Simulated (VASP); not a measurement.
Crystal: FeSi2 (Linzhiite).

```
Fe Si
1.0
     2.68400    0.00000    0.00000
     0.00000    2.68400    0.00000
     0.00000    0.00000    5.12800
Fe Si
1 2
Cartesian
  0.0000 0.0000 0.0000
  1.3420 1.3420 3.7434
  1.3420 1.3420 1.3846
```

| Property | Result |
| --- | --- |
| Program | VASP 6.6.1 |
| Task | single point |
| Functional | r2SCAN |
| Potentials or basis | VASP PAW PBE potentials, release 64 (Fe, Si) |
| Cutoff | 900 eV |
| k mesh | 9 × 9 × 5 |
| Occupations | gaussian, width 0.02 eV |
| Spin | collinear spin, ferromagnetic start |
| Starting moments | [3.0, 0.0, 0.0] μB |

On this cell: pressure -1.1 GPa; largest force 0.222 eV/Å; net moment 0.10 μB per cell; site moments Fe +0.12; Si -0.00 μB; band gap on the k mesh none (metal or under the smearing width).

The same run follows on a disturbed copy (grid = ENCUT=900 k=9x9x5 ISMEAR=0 SIGMA=0.02 PREC=Accurate EDIFF=1e-08 LREAL=False ADDGRID=False LASPH=True; atoms moved at random, drawn with an rms of 0.1 Å):

```xyz
3
Lattice="2.6840 0.0000 0.0000 0.0000 2.6840 0.0000 0.0000 0.0000 5.1280" Properties=species:S:1:pos:R:3 pbc="T T T"
Fe    0.0184    0.0549   -0.0249
Si    1.3213    1.2985    3.6544
Si    1.3708    1.3033    1.4268
```

**Question.** What does the disturbed cell give?

**Answer.** The energy (extrapolated to zero smearing) moves by +50.1 meV/atom; pressure -1.7 GPa; largest force 2.031 eV/Å; net moment 0.12 μB per cell; site moments Fe +0.13; Si -0.00 μB; band gap on the k mesh none (metal or under the smearing width).

Forces in eV/Å, atoms in the order of the input:
```
Fe  -0.105 -0.684  0.037
Si   0.154  0.354  1.967
Si  -0.049  0.330 -2.004
```

Stress tensor (GPa, compression positive):
```
-3.56  0.24 -1.08
 0.24 -3.61 -0.14
-1.08 -0.14  1.92
```

Caveats: the PAW data sets were made with another functional, which shifts forces and pressure a little.

Cost: of two timed runs behind this (r2SCAN single point; inputs of 3 atoms), the shorter needed 4.7 min of wall time and the longer 24 min, on one MPI rank of Intel Xeon 6975P-C (Granite Rapids). Launch command: `mpirun -np 1 vasp_std > vasp.out`. The hosts were shared, so the times are rough.
